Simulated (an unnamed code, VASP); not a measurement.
# Cross-check of Ga4Ni3 between VASP and the unnamed code, part 2 of 3

Aim: how closely do two programs agree when they are given the same cell, functional and k mesh?

VASP 6.6.1 and the unnamed code.

So far: The structure; VASP: single point, LDA.

The database entry behind the starting cell differs from later determinations by our own check (about 0.2 % long), so it need not match the best structure at ambient conditions.

## Step 3: unnamed code: single point, LDA

Level of this step: the unnamed code beside VASP: Kohn-Sham DFT, plane waves, LDA (unnamed code).

The unnamed code runs on its default PAW (the set named soft_2) files.

The same cell, functional (in two slightly different forms), mesh and smearing now go to the unnamed code, which takes its cutoff from its data sets.

Contents of input.yaml:

```yaml
crystal:
  lattice:
    - [2.886, 0.0, 0.0]
    - [0.0, 2.886, 0.0]
    - [0.0, 0.0, 23.658]
  atoms:
    - { symbol: Ga, position: [0.0, 0.0, 0.3170175] }
    - { symbol: Ga, position: [0.0, 0.0, 0.43900583] }
    - { symbol: Ga, position: [0.0, 0.0, 0.56099417] }
    - { symbol: Ga, position: [0.0, 0.0, 0.6829825] }
    - { symbol: Ni, position: [0.5, 0.5, 0.37801167], spin: 1.0 }
    - { symbol: Ni, position: [0.5, 0.5, 0.5], spin: 1.0 }
    - { symbol: Ni, position: [0.5, 0.5, 0.62198833], spin: 1.0 }
hamiltonian:
  xc: lda
  pseudopotentials: { kind: paw }
magnetization:
  spin_polarized: true
kpoints:
  mp_grid: { grid: [9, 9, 1] }
scf:
  occupations: { method: gaussian, width: 0.05 }
  n_extra_bands: 8
efield:
  axis: 3
  dipole_correction: true
  ramp_width: 0.04
output:
  forces: true
  eigenvalues: true
```

Command:

```console
$ dft run input.yaml --threads 4 --pin off --max-ram 9216MiB --backend cpu --events-out ev --progress --plain --runs-dir out
```

Numbers of over 12 decimals in the logs are rounded to 6 here.

What it wrote:

```text
Warning: the band count 61 (scf.n_extra_bands) hosts the net moment |M| = 3.0000 μB (N_el = 106) but caps the reachable moment at 2·n_bands − N_el = 16.0000 μB, below the 66 bands that the automatic rule leaves for it — a moment growing past the seed, or the majority channel's smearing tail, pins there with fewer empty majority states than that count leaves; raise or omit scf.n_extra_bands unless the cap is intended
scf.n_extra_bands = 8 over 53 filled bands (N_el = 106.0): the run solves 61 bands
Engine: dft, aarch64-unknown-linux-gnu
Pseudopotentials: kind: paw
Pseudopotential: Ga, paw, valence charge 13, recommended cutoff 420 eV (normal), Ga.paw
Pseudopotential: Ni, paw, valence charge 18, recommended cutoff 420 eV (normal), Ni.paw
Functional definition: SPW92
  exchange = slater_x
  correlation = pw_c
Crystal: 7 atoms, lattice volume = 197.047 Å³
Basis set: ecut = 420 eV, 3827 PW (Γ)
Bands: 61, of which v1, the nominal top of the filled ones, is band 53 counted from 1 (52 counted from 0)
Symmetry: 8 space group operations
k-points: 15 of 81
Non-local potential: Ga, projectors of the file, l = 0: 2, l = 1: 2, l = 2: 3, l = 3: 1
Non-local potential: Ni, projectors of the file, l = 0: 3, l = 1: 2, l = 2: 3, l = 3: 1
PAW form: soft (Blöchl's): semilocal exchange-correlation on the pseudo side does not see the compensation charge
PAW frozen core: Ga, regenerated for the run's functional, and the local potential with it (the file was generated under x = pbe(κ = 0.804, μ = 0.219515), c = pbe(β = 0.066725))
PAW frozen core: Ni, regenerated for the run's functional, and the local potential with it (the file was generated under x = pbe(κ = 0.804, μ = 0.219515), c = pbe(β = 0.066725))
PAW one-centre angular grid: Ga, 590 points (default); XC on 64 Gauss nodes
PAW one-centre angular grid: Ni, 590 points (default); XC on 64 Gauss nodes
Initial density: superposition of atomic densities (neutral atoms: chi_scale 0, normalization atom)
Starting moments: Σ|m| = 3 μB on 3 of 7 sites
Initial wavefunctions: pseudopotential atomic-orbital guess
Functional: x = slater, c = lda
SCF iter   1: F=—  HF=-32142.942055 eV  |F-HF|=—  |Δ(HF+E_count)|=         —  Δρ=6.04e-2 (↑4.45e-2 ↓6.04e-2)  dr2=1.40e1  dr2_m=4.62e0  M=0.277 μB ∫|m|=0.425 μB  β_m=0.33  ethr=3.10e-3  p=0.000 e·Å  D=1.74e-13 V/Å  ΔV_dip=-0.00 eV  dr2_dipole=1.23e-6  V_vac-E_F(+/−)=6.88/6.88 eV  ⟨swp⟩=9.9  Hψ=9277  notcnv=0  defer=2
Mixer restart at iter 1: flushing history
efield: sawtooth ramp at fractional position 0.9800 (placed from the atoms, in the widest stretch of the axis that holds none; the zero of the levels goes with the place), width 0.0400; the density the first Hamiltonian is built on has a dipole p = 0.000 e·Å; the dipole correction subtracts the counter field D = 1.74e-13 V/Å, which shifts the + side's vacuum level by -0.00 eV against the − side's; the planar-averaged density in the ramp window peaks in size at 3.6e-6 e/Å³
preconditioner: auto → LDOS  [metal: Δε(μ)=0.010 eV  Ē_g=11.421 eV  σ=0.050 eV  W_gap=0.12  n_scr=54 (ndim 8)  ℏωp=24.0 eV  f_vac=0.501  D(μ)=3.94/eV (n_scr^D=14)]
spin=Collinear: LDOS preconditioning applied to the charge; magnetization (m = ρ↑ − ρ↓) channel mixes plain (no charge-response kernel on spin).
SCF iter   2: F=—  HF=-32144.823813 eV  |F-HF|=—  |Δ(HF+E_count)|=    1.88e0  Δρ=4.40e-2 (↑2.66e-2 ↓4.40e-2)  dr2=6.21e0  dr2_m=2.13e0  M=0.330 μB ∫|m|=0.424 μB  β_m=0.58  ethr=3.10e-3  p=-0.000 e·Å  D=-1.54e-4 V/Å  ΔV_dip=0.00 eV  dr2_dipole=1.83e-5  V_vac-E_F(+/−)=6.15/6.15 eV  ⟨swp⟩=2.7  Hψ=3337  notcnv=0  defer=73
density mixer auto → msr1: a metal under ldos (density of states about μ 1.33 of a free-electron gas's, 54 screened modes)
SCF iter   3: F=—  HF=-32149.028895 eV  |F-HF|=—  |Δ(HF+E_count)|=    4.21e0  Δρ=1.43e-2 (↑1.43e-2 ↓4.48e-3)  dr2=3.81e-1  dr2_m=9.47e-2  M=0.105 μB ∫|m|=0.164 μB  β_m=0.52  ethr=3.10e-3  p=-0.000 e·Å  D=-2.50e-4 V/Å  ΔV_dip=0.01 eV  dr2_dipole=6.97e-5  V_vac-E_F(+/−)=4.74/4.73 eV  ⟨swp⟩=4.8  Hψ=3206  notcnv=0  defer=71
SCF iter   4: F=—  HF=-32149.034555 eV  |F-HF|=—  |Δ(HF+E_count)|=   5.66e-3  Δρ=4.93e-3 (↑4.63e-3 ↓4.93e-3)  dr2=9.67e-2  dr2_m=3.56e-2  M=0.059 μB ∫|m|=0.104 μB  β_m=0.76  ethr=3.60e-4  p=-0.000 e·Å  D=-1.34e-4 V/Å  ΔV_dip=0.00 eV  dr2_dipole=1.97e-6  V_vac-E_F(+/−)=4.70/4.69 eV  ⟨swp⟩=3.0  Hψ=3700  notcnv=0  defer=68
SCF iter   5: F=—  HF=-32149.132721 eV  |F-HF|=—  |Δ(HF+E_count)|=   9.82e-2  Δρ=4.71e-3 (↑4.29e-3 ↓4.71e-3)  dr2=1.06e-1  dr2_m=4.41e-4  M=0.001 μB ∫|m|=0.007 μB  β_m=0.63  ethr=9.12e-5  p=0.000 e·Å  D=2.89e-5 V/Å  ΔV_dip=-0.00 eV  dr2_dipole=2.45e-7  V_vac-E_F(+/−)=4.74/4.74 eV  ⟨swp⟩=2.8  Hψ=3632  notcnv=0  defer=68
SCF iter   6: F=—  HF=-32149.106864 eV  |F-HF|=—  |Δ(HF+E_count)|=   2.59e-2  Δρ=9.44e-4 (↑8.64e-4 ↓9.44e-4)  dr2=4.00e-3  dr2_m=4.19e-4  M=0.003 μB ∫|m|=0.009 μB  β_m=0.57  ethr=9.12e-5  p=0.000 e·Å  D=3.85e-5 V/Å  ΔV_dip=-0.00 eV  dr2_dipole=9.29e-6  V_vac-E_F(+/−)=4.69/4.69 eV  ⟨swp⟩=2.6  Hψ=3501  notcnv=0  defer=66
SCF iter   7: F=—  HF=-32149.106799 eV  |F-HF|=—  |Δ(HF+E_count)|=   6.53e-5  Δρ=4.09e-4 (↑4.09e-4 ↓3.36e-4)  dr2=7.99e-4  dr2_m=3.89e-5  M=0.008 μB ∫|m|=0.012 μB  β_m=0.54  ethr=3.78e-6  p=0.000 e·Å  D=6.12e-6 V/Å  ΔV_dip=-0.00 eV  dr2_dipole=1.75e-6  V_vac-E_F(+/−)=4.68/4.68 eV  ⟨swp⟩=2.6  Hψ=3657  notcnv=0  defer=67
SCF iter   8: F=—  HF=-32149.106787 eV  |F-HF|=—  |Δ(HF+E_count)|=   1.19e-5  Δρ=1.79e-4 (↑1.79e-4 ↓1.27e-4)  dr2=1.50e-4  dr2_m=1.69e-5  M=0.006 μB ∫|m|=0.009 μB  β_m=0.57  ethr=7.54e-7  p=0.000 e·Å  D=3.61e-6 V/Å  ΔV_dip=-0.00 eV  dr2_dipole=6.41e-7  V_vac-E_F(+/−)=4.67/4.67 eV  ⟨swp⟩=2.3  Hψ=2728  notcnv=0  defer=67
SCF iter   9: F=—  HF=-32149.106806 eV  |F-HF|=—  |Δ(HF+E_count)|=   1.86e-5  Δρ=6.05e-5 (↑5.40e-5 ↓6.05e-5)  dr2=1.35e-5  dr2_m=4.37e-6  M=0.003 μB ∫|m|=0.004 μB  β_m=0.75  ethr=1.41e-7  p=0.000 e·Å  D=6.34e-7 V/Å  ΔV_dip=-0.00 eV  dr2_dipole=7.65e-8  V_vac-E_F(+/−)=4.66/4.66 eV  ⟨swp⟩=1.9  Hψ=2591  notcnv=0  defer=67
SCF iter  10: F=—  HF=-32149.106808 eV  |F-HF|=—  |Δ(HF+E_count)|=   2.28e-6  Δρ=2.61e-5 (↑1.50e-5 ↓2.61e-5)  dr2=2.77e-6  dr2_m=1.59e-7  M=0.001 μB ∫|m|=0.001 μB  β_m=0.77  ethr=1.27e-8  p=0.000 e·Å  D=3.55e-7 V/Å  ΔV_dip=-0.00 eV  dr2_dipole=1.71e-8  V_vac-E_F(+/−)=4.65/4.65 eV  ⟨swp⟩=2.0  Hψ=3175  notcnv=0  defer=67
SCF iter  11: F=—  HF=-32149.106810 eV  |F-HF|=—  |Δ(HF+E_count)|=   2.13e-6  Δρ=1.21e-5 (↑9.74e-6 ↓1.21e-5)  dr2=8.71e-7  dr2_m=2.80e-8  M=0.000 μB ∫|m|=0.001 μB  β_m=0.61  ethr=2.61e-9  p=-0.000 e·Å  D=-8.98e-7 V/Å  ΔV_dip=0.00 eV  dr2_dipole=1.01e-8  V_vac-E_F(+/−)=4.65/4.65 eV  ⟨swp⟩=2.8  Hψ=3506  notcnv=0  defer=67
SCF iter  12: F=—  HF=-32149.106810 eV  |F-HF|=—  |Δ(HF+E_count)|=   2.64e-7  Δρ=5.11e-6 (↑3.37e-6 ↓5.11e-6)  dr2=6.13e-8  dr2_m=1.51e-8  M=0.000 μB ∫|m|=0.000 μB  β_m=0.62  ethr=8.22e-10  p=-0.000 e·Å  D=-9.32e-8 V/Å  ΔV_dip=0.00 eV  dr2_dipole=4.62e-11  V_vac-E_F(+/−)=4.65/4.65 eV  ⟨swp⟩=2.6  Hψ=3162  notcnv=0  defer=67
SCF iter  13: F=—  HF=-32149.106810 eV  |F-HF|=—  |Δ(HF+E_count)|=   1.17e-7  Δρ=2.37e-6 (↑2.37e-6 ↓2.34e-6)  dr2=1.45e-8  dr2_m=4.98e-9  M=0.000 μB ∫|m|=0.000 μB  β_m=0.58  ethr=5.78e-11  p=-0.000 e·Å  D=-2.75e-7 V/Å  ΔV_dip=0.00 eV  dr2_dipole=5.10e-10  V_vac-E_F(+/−)=4.65/4.65 eV  ⟨swp⟩=2.8  Hψ=3351  notcnv=0  defer=67
SCF iter  14: F=—  HF=-32149.106810 eV  |F-HF|=—  |Δ(HF+E_count)|=   1.01e-8  Δρ=1.33e-6 (↑1.10e-6 ↓1.33e-6)  dr2=4.72e-9  dr2_m=1.47e-9  M=0.000 μB ∫|m|=0.000 μB  β_m=0.69  ethr=1.36e-11  p=0.000 e·Å  D=2.41e-8 V/Å  ΔV_dip=-0.00 eV  dr2_dipole=9.89e-12  V_vac-E_F(+/−)=4.65/4.65 eV  ⟨swp⟩=2.9  Hψ=3853  notcnv=0  defer=67
SCF iter  15: F=—  HF=-32149.106810 eV  |F-HF|=—  |Δ(HF+E_count)|=   1.42e-9  Δρ=9.50e-7 (↑9.50e-7 ↓5.74e-7)  dr2=2.60e-9  dr2_m=3.72e-10  M=0.000 μB ∫|m|=0.000 μB  β_m=0.73  ethr=4.45e-12  p=-0.000 e·Å  D=-3.46e-8 V/Å  ΔV_dip=0.00 eV  dr2_dipole=8.68e-11  V_vac-E_F(+/−)=4.65/4.65 eV  ⟨swp⟩=2.3  Hψ=3142  notcnv=0  defer=67
SCF iter  16: F=-32149.106810 eV  HF=-32149.106810 eV  |F-HF|=1.51e-9  |Δ(HF+E_count)|=  1.06e-10  Δρ=4.94e-7 (↑4.94e-7 ↓4.45e-7)  dr2=1.56e-9  dr2_m=4.49e-11  M=0.000 μB ∫|m|=0.000 μB  ethr=2.45e-12  p=0.000 e·Å  D=6.48e-8 V/Å  ΔV_dip=-0.00 eV  dr2_dipole=2.71e-10  V_vac-E_F(+/−)=4.65/4.65 eV  ⟨swp⟩=11.3  Hψ=8384  notcnv=0
SCF 1 converged in 16 iterations: F = -32149.106810 eV  dr2 = 1.56e-9
  greatest PAW one-centre occupation: 1.002 electrons in one spin orbital (limit 2), on the Ni atom at site 5 (counted from 0), in its partial waves of l = 1
WARN: the starting moments were not kept: the SCF closed with an absolute magnetisation of 2.5e-5 μB, where they sum to 3 μB in size (3 sites). That is at most 0.1 of that sum. Measured as dr2_m measures the in/out step, that magnetisation stands 1.4e-10 eV from none, at or under the dr2_threshold of 1.0e-7 eV: it is no larger than a step whose dr2_m would equal this threshold. The system may hold no moment; this SCF [...]
SCF converged after 16 iterations
Magnetization: 0.0000 μB (53.0000 up, 53.0000 down)
Absolute magnetization: 0.0000 μB (∫|ρ↑−ρ↓|, with the PAW one-centre terms)
Spin contamination: 0.0000 ħ² per cell (⟨S²⟩ above its minimum at these occupations)
Per-site moments (μB) at R_I (Å): [(1.933777343519037e-6, 1.030982), (1.6701772748163605e-7, 1.030982), (2.6705713183195526e-7, 1.030982), (2.525175187307021e-6, 1.030982), (3.7627200479808442e-6, 1.030982), (-1.4322105679662665e-6, 1.030982), (5.165639633494426e-6, 1.030982)]
Free energy (F): -32149.106810 eV
Harris-Foulkes:  -32149.106810 eV  (|F-HF|=1.51e-9)
Internal energy: -32149.101490 eV  (E = F + TS)
E sigma→0 (E₀):  -32149.104150 eV
Entropy (-TS):   -0.005320 eV (-0.760 meV/atom)
Fermi energy:    4.361158 eV
Dipole field:    D = -0.000022 V/Å  (p = -0.000024 e·Å, saw-weighted, corrected)
Work function:   Φ+ = 4.6508 eV   Φ− = 4.6503 eV
Levels:          The Fermi level and band energies are counted from a zero that moves with the ramp; work functions are not
--- Per-component energies (eV) ---
  E_band       = -2023.243791
  E_kinetic    = 1326.358748
  E_local      = -181897.359721  (includes V_loc(G=0)·N_el)
  E_nonlocal   = 3636.397951
  E_hartree    = 89367.666289
  E_xc         = -530.783892
  E_vxc        = -565.196690  (∫ρ·V_xc dr)
  E_paw        = -12354.720047  (= ΣΔE_a)
  E_vpaw       = -3258.782859  (= ΣTr[D̂ρ^β])
  E_aug_tail   = 0.000806  (compensation charges beyond the density's cutoff)
  E_efield     = 0.000000  (sawtooth field / dipole correction)
  E_vefield    = 0.000000  (∫n·V_field dr)
  E_ewald      = 68295.122094
  E_core_change = 8.216281  (= ΣΔE_core)
  E_smearing   = -0.005320  (= −TS)
  E_closure    = -0.000000  (closes the sum)
  Σ components = -32149.106810   (vs F -32149.106810, Δ=0.00e0)
--- Forces (eV/Å), atoms counted from 1 ---
  atom   1  Ga    -0.00000000     0.00000000     0.19742633
  atom   2  Ga    -0.00000000     0.00000000    -0.03522723
  atom   3  Ga     0.00000000     0.00000000     0.03523374
  atom   4  Ga     0.00000000     0.00000000    -0.19742366
  atom   5  Ni    -0.00000000     0.00000000     0.17456262
  atom   6  Ni     0.00000000     0.00000000     0.00000068
  atom   7  Ni     0.00000000     0.00000000    -0.17457215
  max |Σ_I F_I| component: 3.36e-7 eV/Å
--- Band table (eV; the first three rows and the last of 30) ---
  k-point 0 ↑: bands = [... 49 lower, 2.9632, 3.0007, 3.6747, 3.8387, 5.1241, 7.1487, 8.6698, 9.2115, ... 4 higher]
  k-point 1 ↑: bands = [... 49 lower, 2.9206, 2.9371, 3.6973, 3.9715, 5.3812, 7.4347, 8.0182, 8.8855, ... 4 higher]
  k-point 2 ↑: bands = [... 49 lower, 2.8105, 2.9130, 3.7516, 4.3216, 5.5608, 5.9214, 6.2844, 7.7921, ... 4 higher]
  k-point 14 ↓: bands = [... 49 lower, 3.5564, 4.0349, 4.2445, 4.5425, 5.5169, 5.6161, 5.7283, 5.9634, ... 4 higher]
```

Wall time 20 s (4 threads of Arm Neoverse V1, shared host); peak memory 0.7 GiB; 76 s of CPU time.

The column dr2 measures how far the density is from self-consistency, as an energy; F and HF (Harris–Foulkes) agree once it is small.

## Step 4: Side by side

Known differences besides the PAW data sets themselves: the two LDA forms differ slightly; the data sets hold 106 valence electrons in the unnamed code (default PAW (the set named soft_2) files) and 100 in VASP; the cutoff is 420 eV in the unnamed code and 450 eV in VASP (PREC = Normal); the unnamed code makes its cores anew for this functional, VASP keeps those of its PBE data sets. Total energies have different zeros and are not compared.

The two programs side by side:

```tsv
quantity	unnamed code	VASP	difference
work function, lower of the two faces (eV)	4.65	4.66	-0.01
work function, higher of the two faces (eV)	4.65	4.66	-0.01
```

Forces (eV/Å; atoms numbered as in POSCAR):

```tsv
atom	unnamed code x, y, z	VASP x, y, z
Ga1	0.000, 0.000, 0.197	0.000, 0.000, 0.173
Ga2	0.000, 0.000, -0.035	0.000, 0.000, -0.037
Ga3	0.000, 0.000, 0.035	0.000, 0.000, 0.037
Ga4	0.000, 0.000, -0.197	0.000, 0.000, -0.173
Ni5	0.000, 0.000, 0.175	0.000, 0.000, 0.135
Ni6	0.000, 0.000, 0.000	0.000, 0.000, 0.000
Ni7	0.000, 0.000, -0.175	0.000, 0.000, -0.135
```

The forces differ by 14 meV/Å r.m.s., which is 21.1 % of the r.m.s. force of 0.07 eV/Å (both taken over all components).

## Step 5: Further runs

The difference is large enough to ask for its cause, so further runs change the set-up of one program at a time, as the table lists.

```tsv
run	r.m.s. force difference (meV/Å)
as above	14
cores kept as stored, as VASP does, whose cores stay as stored	14
norm-conserving potentials (cutoff 1333 eV)	15
```

Wall times of the further runs, in the table's order: the unnamed code 25 s and the unnamed code 99 s, on 4 threads of Arm Neoverse V1, shared host.

## Step 6: unnamed code: single point, PBE

With cell and atoms fixed, the geometry can't cause a difference; cores, projectors, grids and the points listed under the comparison can.

Edit input.yaml of step 3 so:

```diff
@@ -14,3 +14,3 @@
 hamiltonian:
-  xc: lda
+  xc: pbe
   pseudopotentials: { kind: paw }
@@ -30 +30,5 @@
   eigenvalues: true
+  write_density: true
+  write_potential: true
+  elf: true
+  volumetric_format: npy
```

What it wrote:

```text
[...]
Crystal: 7 atoms, lattice volume = 197.047 Å³
Basis set: ecut = 420 eV, 3827 PW (Γ), exchange–correlation on 40×40×320 points (8 copies of the dense FFT grid, shifted against one another)
[...]
k-point 1 ↑: bands = [... 49 lower, 3.2819, 3.2989, 4.0403, 4.3107, 5.7200, 7.7567, 8.3880, 8.9463, ... 4 higher]
  k-point 2 ↑: bands = [... 49 lower, 3.1708, 3.2768, 4.0944, 4.6575, 5.9170, 6.2571, 6.6362, 8.1516, ... 4 higher]
  k-point 14 ↓: bands = [... 49 lower, 3.9051, 4.3650, 4.6199, 4.9961, 5.8993, 5.9299, 6.1501, 6.3627, ... 4 higher]
[key lines of the parts left out:]
SCF converged after 17 iterations
Magnetization: -0.0001 μB (53.0000 up, 53.0000 down)
Free energy (F): -32652.224672 eV
Fermi energy:    4.706442 eV
Dipole field:    D = 0.000006 V/Å  (p = 0.000007 e·Å, saw-weighted, corrected)
Work function:   Φ+ = 4.3647 eV   Φ− = 4.3649 eV
```

The job ended after 26 s (4 threads; peak memory 0.75 GiB).

## Step 7: VASP: single point, PBE

The same cell, functional, mesh and smearing now go to VASP, with its own data sets and cutoff.

Contents of INCAR:

```
SYSTEM = Ga4Ni3
PREC = Normal
ENCUT = 450
EDIFF = 1E-06
NELM = 120
ISMEAR = 0
SIGMA = 0.05
LREAL = .FALSE.
ALGO = Normal
GGA = PE
NBANDS = 65
ISPIN = 2
MAGMOM = 0 0 0 0 1 1 1
LMAXMIX = 4
LORBIT = 11
LWAVE = .FALSE.
LCHARG = .FALSE.
KPAR = 4
IDIPOL = 3
LDIPOL = .TRUE.
DIPOL = 0.5 0.5 0.5
LVHAR = .TRUE.
LVACPOTAV = .TRUE.
```

Contents of POSCAR:

```
Ga4Ni3
1.0
    2.8860000000      0.0000000000      0.0000000000
    0.0000000000      2.8860000000      0.0000000000
    0.0000000000      0.0000000000     23.6580000000
Ga Ni
4 3
Direct
    0.0000000000      0.0000000000      0.3170175000
    0.0000000000      0.0000000000      0.4390058300
    0.0000000000      0.0000000000      0.5609941700
    0.0000000000      0.0000000000      0.6829825000
    0.5000000000      0.5000000000      0.3780116700
    0.5000000000      0.5000000000      0.5000000000
    0.5000000000      0.5000000000      0.6219883300
```

Contents of KPOINTS:

```
Automatic mesh
0
Gamma
9 9 1
0 0 0
```

PAW data sets: Ga_d and Ni_pv (PBE family, release 64).

Command:

```console
$ mpirun -np 4 vasp_std
```

What it wrote:

```text
[banner, memory and clock lines left out]
running    4 mpi-ranks, on    1 nodes
[...]
LDA part: xc-table for (Slater+PW92), standard interpolation
 POSCAR, INCAR and KPOINTS ok, starting setup
[...]
entering main loop
       N       E                     dE             d eps       ncg     rms          rms(c)
DAV:   1     0.117514043749E+04    0.11751E+04   -0.52049E+04  4981   0.223E+03
DAV:   2     0.134330929439E+03   -0.10408E+04   -0.99970E+03  3908   0.743E+02
DAV:   3    -0.225126256953E+02   -0.15684E+03   -0.15228E+03  4469   0.233E+02
DAV:   4    -0.312859428553E+02   -0.87733E+01   -0.87097E+01  4718   0.570E+01
[...]
DAV:  31    -0.290909808867E+02   -0.20641E-05   -0.21482E-07  2557   0.335E-03    0.597E-04
DAV:  32    -0.290909827023E+02   -0.18156E-05   -0.24971E-07  2525   0.287E-03    0.390E-04
DAV:  33    -0.290909830831E+02   -0.38083E-06   -0.87993E-08  2551   0.214E-03
 [... a notice as in an earlier step ...]

   1 F= -.29090983E+02 E0= -.29088358E+02  d E =-.524949E-02  mag=    -0.0000
```

From OUTCAR (step 7):

```text
  Total        1.2057847      1.2057847      3.2321863      0.0000000      0.0000000     -0.0000000
  in kB        9.8041434      9.8041434     26.2806608      0.0000000      0.0000000     -0.0000000
  external PRESSURE =      15.2963159 kB  Pullay stress =       0.0000000 kB

 POSITION                                       TOTAL-FORCE (eV/Angst)
 -----------------------------------------------------------------------------------
      0.00000      0.00000      7.50000        -0.000000     -0.000000     -0.469065
      0.00000      0.00000     10.38600         0.000000      0.000000     -0.029825
      0.00000      0.00000     13.27200        -0.000000      0.000000      0.029825
      0.00000      0.00000     16.15800         0.000000      0.000000      0.469065
      1.44300      1.44300      8.94300        -0.000000      0.000000      0.060396
      1.44300      1.44300     11.82900        -0.000000      0.000000     -0.000000
      1.44300      1.44300     14.71500        -0.000000      0.000000     -0.060396
 -----------------------------------------------------------------------------------
    total drift:                                0.000000      0.000000      0.000000

  FREE ENERGIE OF THE ION-ELECTRON SYSTEM (eV)
  ---------------------------------------------------
  free  energy   TOTEN  =       -29.0909830831 eV

  energy  without entropy=      -29.0857335927  energy(sigma->0) =      -29.08835834

 magnetization (x)
# of ion       s       p       d       tot
------------------------------------------
    1       -0.000  -0.000   0.000  -0.000
    2       -0.000   0.000   0.000  -0.000
    3       -0.000   0.000   0.000  -0.000
    4       -0.000  -0.000   0.000  -0.000
    5       -0.000  -0.000  -0.000  -0.000
    6       -0.000   0.000   0.000  -0.000
    7       -0.000  -0.000  -0.000  -0.000
--------------------------------------------------
tot         -0.000  -0.000  -0.000  -0.000

[... 2 parts as in an earlier step ...]

[... 1 further part left out ...]
[key lines of the parts left out:]
E-fermi :   1.4055
```

LASPH is off, so gradient terms of the non-spherical density inside the spheres are left out; for open d or f shells this can shift gaps and moments.

## Step 8: Comparison

What differs besides the data sets and the points named for the pairs above, as far as they apply: VASP leaves aspherical gradient terms in its spheres out (LASPH is not set), the unnamed code keeps them. Total energies have different zeros and are not compared.

Both answers:

```tsv
quantity	unnamed code	VASP	difference
work function, lower of the two faces (eV)	4.36	4.37	-0.01
work function, higher of the two faces (eV)	4.36	4.37	-0.01
```

Forces (eV/Å; atoms numbered as in POSCAR):

```tsv
atom	unnamed code x, y, z	VASP x, y, z
Ga1	0.000, 0.000, -0.430	0.000, 0.000, -0.469
Ga2	0.000, 0.000, -0.028	0.000, 0.000, -0.030
Ga3	0.000, 0.000, 0.028	0.000, 0.000, 0.030
Ga4	0.000, 0.000, 0.430	0.000, 0.000, 0.469
Ni5	0.000, 0.000, 0.091	0.000, 0.000, 0.060
Ni6	0.000, 0.000, 0.000	0.000, 0.000, 0.000
Ni7	0.000, 0.000, -0.091	0.000, 0.000, -0.060
```

The forces differ by 15 meV/Å r.m.s., which is 10.5 % of the r.m.s. force of 0.15 eV/Å (both taken over all components).

## Step 9: Further runs

The difference is large enough to ask for its cause, so further runs change the set-up of one program at a time, as the table lists.

```tsv
run	r.m.s. force difference (meV/Å)
as above	15
norm-conserving potentials (cutoff 1400 eV)	13
```

The further unnamed-code run took 95 s on 4 threads of Arm Neoverse V1, shared host.

(Part 2 of 3 ends here.)

[Lines on the potential files, build, host, timing and source positions are cut from VASP's logs without a mark.]

[Logs are printed without paths, hosts, clocks, repeated set-up lines and the standing remarks that a program may print on its own settings, such as how far it seeks lower states.]

[Hosts, paths, dates, database ids (printed as entryN), source tags and the programs' standing remarks are cut or masked in the printed files.]
